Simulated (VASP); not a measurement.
AlP: single point with PBE

Crystal: AlP.

```
CELL_PARAMETERS angstrom
3.86348 0.00000 0.00000
-1.93174 3.34587 0.00000
0.00000 0.00000 6.34144
ATOMIC_POSITIONS crystal
P 0.66667 0.33333 0.87493
P 0.33333 0.66667 0.37493
Al 0.66667 0.33333 0.50007
Al 0.33333 0.66667 0.00007
```

Measurements of this composition are mostly on another form, of space group No. 216.

- Program: VASP 6.6.1
- Task: single point
- Functional: PBE
- Potentials or basis: VASP PAW PBE potentials, release 64 (P, Al)
- Cutoff: 520 eV
- k mesh: 8 × 8 × 4
- Occupations: fermi-dirac, width 0.05 eV
- Spin: no spin polarisation

The pressure is 1.5 GPa and the band gap on the k mesh is 1.94 eV, indirect (least direct gap 2.41 eV).

Levels at points of the mesh, in eV from the valence-band top:
```
           k point  band 5  band 6  band 7  band 8  band 9  band 10  band 11  band 12
(0.00, 0.00, 0.00)   -0.93   -0.11    0.00    0.00    2.41     3.27     4.24     4.24
(0.50, 0.00, 0.00)   -3.51   -2.18   -2.03   -0.85    1.94     3.38     4.00     4.73
(0.00, 0.00, 0.50)   -0.51   -0.51   -0.51   -0.51    3.23     3.23     4.75     4.75
(0.50, 0.00, 0.50)   -1.65   -1.65   -1.63   -1.63    2.32     2.32     3.28     3.28
```

Run time: 23 s on 1 thread of AMD EPYC 9R45 96-Core Processor (Zen 5), on a shared host, peak memory 0.17 GiB.

A k mesh can miss the band edges. PBE gaps usually lie below the measured ones, often by a third to a half.
